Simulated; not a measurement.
# Mn2NiO4, relaxation

Launch command:

```bash
dft run input.yaml --threads 2 --pin off --max-ram 4096MiB --backend cpu --events-out ev --progress --plain --runs-dir out
```

input.yaml:

```yaml
crystal:
  lattice:
    - [0.0, 4.21886985, 4.21886985]
    - [4.21886985, 0.0, 4.21886985]
    - [4.21886985, 4.21886985, 0.0]
  atoms:
    - { symbol: O, position: [0.385, 0.385, 0.385] }
    - { symbol: O, position: [0.405, 0.865, 0.865] }
    - { symbol: O, position: [0.385, 0.385, 0.845] }
    - { symbol: O, position: [0.865, 0.405, 0.865] }
    - { symbol: O, position: [0.845, 0.385, 0.385] }
    - { symbol: O, position: [0.865, 0.865, 0.865] }
    - { symbol: O, position: [0.385, 0.845, 0.385] }
    - { symbol: O, position: [0.865, 0.865, 0.405] }
    - { symbol: Ni, position: [0.0, 0.0, 0.0] }
    - { symbol: Ni, position: [0.25, 0.25, 0.25] }
    - { symbol: Mn, position: [0.625, 0.625, 0.625] }
    - { symbol: Mn, position: [0.125, 0.625, 0.625] }
    - { symbol: Mn, position: [0.625, 0.625, 0.125] }
    - { symbol: Mn, position: [0.625, 0.125, 0.625] }
kpoints:
  mp_grid: { grid: [5, 5, 5], shift: [0, 0, 0] }
magnetization:
  spin_polarized: true
scf:
  occupations: { method: fermi_dirac }
  lower_state_search: "off"
hamiltonian:
  pseudopotentials: { kind: paw }
  xc: pbe
basis:
  ecutwfc: 420
  fft_grid_basis: typed
relax:
  max_steps: 60
  cell: { p_target: 20.0 }
  f_tol: 0.03
output:
  forces: true
  stress: true
  eigenvalues: true
  bader: true
  populations: true
  elf: true
  write_potential: true
  volumetric_format: npy
  dos:
    e_range: [-12, 8]
    de: 0.05
    projected: { site_lists: { Mn: [Mn], Ni: [Ni], O: [O] } }
  write_density: true
checkpoint:
  read: saved_state
```

Origin of the cell: a database entry, scaled a little.

The smearing width isn't typed, so it takes its default of 0.1 eV.

The saved state is a converged single point of the same cell. Its moments changed on the way.

Steps («new basis» is an SCF on plane waves selected anew at the same cell):

| step | ΔH (meV/atom) | max force component (eV/Å) | P (GPa) | volume (Å³) | SCF iterations | step was |
| --- | --- | --- | --- | --- | --- | --- |
| 1 | 0.0 | 0.137 | -5.32 | 150.18 | 15 | accepted |
| 2 | -111.8 | 0.195 | 4.42 | 138.38 | 16 | accepted |
| 3 | -146.7 | 0.209 | 31.40 | 122.94 | 18 | accepted |
| 4 | -156.3 | 0.053 | 17.70 | 128.99 | 15 | accepted |
| 5 | -157.4 | 0.002 | 20.06 | 127.81 | 11 | accepted |
| 6 | -157.4 | 0.000 | 20.00 | 127.84 | 8 | accepted |
| 7 | -154.0 | 0.001 | 19.33 | 127.84 | 13 | new basis |
| 8 | -154.1 | 0.004 | 19.99 | 127.52 | 8 | accepted |
| 9 | -154.0 | 0.005 | 19.97 | 127.52 | 10 | new basis |

Step 1, with forces in eV/Å:

```xyz
14
Lattice="0.000 4.219 4.219 4.219 0.000 4.219 4.219 4.219 0.000" Properties=species:S:1:pos:R:3:forces:R:3 pbc="T T T" step=1
O     3.249    3.249    3.249    0.137    0.137    0.137
O     7.299    5.358    5.358   -0.137    0.137    0.137
O     5.189    5.189    3.249   -0.137   -0.137    0.137
O     5.358    7.299    5.358    0.137   -0.137    0.137
O     3.249    5.189    5.189    0.137   -0.137   -0.137
O     7.299    7.299    7.299   -0.137   -0.137   -0.137
O     5.189    3.249    5.189   -0.137    0.137   -0.137
O     5.358    5.358    7.299    0.137    0.137   -0.137
Ni    0.000    0.000    0.000    0.000    0.000    0.000
Ni    2.109    2.109    2.109    0.000    0.000    0.000
Mn    5.274    5.274    5.274    0.000    0.000    0.000
Mn    5.274    3.164    3.164    0.000    0.000    0.000
Mn    3.164    3.164    5.274    0.000    0.000    0.000
Mn    3.164    5.274    3.164    0.000    0.000    0.000
```

Step 2, with forces in eV/Å:

```xyz
14
Lattice="0.000 4.105 4.105 4.105 0.000 4.105 4.105 4.105 0.000" Properties=species:S:1:pos:R:3:forces:R:3 pbc="T T T" step=2
O     3.159    3.159    3.159    0.195    0.195    0.195
O     7.104    5.212    5.212   -0.195    0.195    0.195
O     5.052    5.052    3.159   -0.195   -0.195    0.195
O     5.212    7.104    5.212    0.195   -0.195    0.195
O     3.159    5.052    5.052    0.195   -0.195   -0.195
O     7.104    7.104    7.104   -0.195   -0.195   -0.195
O     5.052    3.159    5.052   -0.195    0.195   -0.195
O     5.212    5.212    7.104    0.195    0.195   -0.195
Ni    0.000    0.000    0.000    0.000    0.000    0.000
Ni    2.053    2.053    2.053    0.000    0.000    0.000
Mn    5.132    5.132    5.132    0.000    0.000    0.000
Mn    5.132    3.079    3.079    0.000    0.000    0.000
Mn    3.079    3.079    5.132    0.000    0.000    0.000
Mn    3.079    5.132    3.079    0.000    0.000    0.000
```

Step 3, with forces in eV/Å:

```xyz
14
Lattice="0.000 3.947 3.947 3.947 0.000 3.947 3.947 3.947 0.000" Properties=species:S:1:pos:R:3:forces:R:3 pbc="T T T" step=3
O     3.045    3.045    3.045   -0.209   -0.209   -0.209
O     6.821    5.018    5.018    0.209   -0.209   -0.209
O     4.848    4.848    3.045    0.209    0.209   -0.209
O     5.018    6.821    5.018   -0.209    0.209   -0.209
O     3.045    4.848    4.848   -0.209    0.209    0.209
O     6.821    6.821    6.821    0.209    0.209    0.209
O     4.848    3.045    4.848    0.209   -0.209    0.209
O     5.018    5.018    6.821   -0.209   -0.209    0.209
Ni    0.000    0.000    0.000    0.000    0.000    0.000
Ni    1.973    1.973    1.973    0.000    0.000    0.000
Mn    4.933    4.933    4.933    0.000    0.000    0.000
Mn    4.933    2.960    2.960    0.000    0.000    0.000
Mn    2.960    2.960    4.933    0.000    0.000    0.000
Mn    2.960    4.933    2.960    0.000    0.000    0.000
```

Step 4, with forces in eV/Å:

```xyz
14
Lattice="0.000 4.010 4.010 4.010 0.000 4.010 4.010 4.010 0.000" Properties=species:S:1:pos:R:3:forces:R:3 pbc="T T T" step=4
O     3.090    3.090    3.090    0.053    0.053    0.053
O     6.936    5.095    5.095   -0.053    0.053    0.053
O     4.931    4.931    3.090   -0.053   -0.053    0.053
O     5.095    6.936    5.095    0.053   -0.053    0.053
O     3.090    4.931    4.931    0.053   -0.053   -0.053
O     6.936    6.936    6.936   -0.053   -0.053   -0.053
O     4.931    3.090    4.931   -0.053    0.053   -0.053
O     5.095    5.095    6.936    0.053    0.053   -0.053
Ni    0.000    0.000    0.000    0.000    0.000    0.000
Ni    2.005    2.005    2.005    0.000    0.000    0.000
Mn    5.013    5.013    5.013    0.000    0.000    0.000
Mn    5.013    3.008    3.008    0.000    0.000    0.000
Mn    3.008    3.008    5.013    0.000    0.000    0.000
Mn    3.008    5.013    3.008    0.000    0.000    0.000
```

Step 7, with forces in eV/Å:

```xyz
14
Lattice="0.000 3.998 3.998 3.998 0.000 3.998 3.998 3.998 0.000" Properties=species:S:1:pos:R:3:forces:R:3 pbc="T T T" step=7
O     3.082    3.082    3.082    0.001    0.001    0.001
O     6.914    5.081    5.081   -0.001    0.001    0.001
O     4.915    4.915    3.082   -0.001   -0.001    0.001
O     5.081    6.914    5.081    0.001   -0.001    0.001
O     3.082    4.915    4.915    0.001   -0.001   -0.001
O     6.914    6.914    6.914   -0.001   -0.001   -0.001
O     4.915    3.082    4.915   -0.001    0.001   -0.001
O     5.081    5.081    6.914    0.001    0.001   -0.001
Ni    0.000    0.000    0.000    0.000    0.000    0.000
Ni    1.999    1.999    1.999    0.000    0.000    0.000
Mn    4.998    4.998    4.998    0.000    0.000    0.000
Mn    4.998    2.999    2.999    0.000    0.000    0.000
Mn    2.999    2.999    4.998    0.000    0.000    0.000
Mn    2.999    4.998    2.999    0.000    0.000    0.000
```

Step 9, with forces in eV/Å:

```xyz
14
Lattice="0.000 3.995 3.995 3.995 0.000 3.995 3.995 3.995 0.000" Properties=species:S:1:pos:R:3:forces:R:3 pbc="T T T" step=9
O     3.079    3.079    3.079   -0.005   -0.005   -0.005
O     6.908    5.077    5.077    0.005   -0.005   -0.005
O     4.911    4.911    3.079    0.005    0.005   -0.005
O     5.077    6.908    5.077   -0.005    0.005   -0.005
O     3.079    4.911    4.911   -0.005    0.005    0.005
O     6.908    6.908    6.908    0.005    0.005    0.005
O     4.911    3.079    4.911    0.005   -0.005    0.005
O     5.077    5.077    6.908   -0.005   -0.005    0.005
Ni    0.000    0.000    0.000    0.000    0.000    0.000
Ni    1.997    1.997    1.997    0.000    0.000    0.000
Mn    4.994    4.994    4.994    0.000    0.000    0.000
Mn    4.994    2.996    2.996    0.000    0.000    0.000
Mn    2.996    2.996    4.994    0.000    0.000    0.000
Mn    2.996    4.994    2.996    0.000    0.000    0.000
```

```
Enthalpy lowered by                                     : 154.0 meV/atom
Volume change                                           : -15.09 %
Final pressure                                          : 19.97 GPa
Relaxation steps listed                                 : 9
Gap on the mesh                                         : none (metal)
Site moments at the end (small spheres, which read low) : Ni9 -0.8, Ni10 -0.8, Mn11 +2.2, Mn12 +2.2, Mn13 +2.2, Mn14 +2.2 μB
Total moment                                            : 8.56 μB
```

Caveats: the relaxation held the start's symmetry, so the end may be a saddle point.

Time: 210 s of wall time on 2 CPU thread(s) of a shared host, from a saved density.
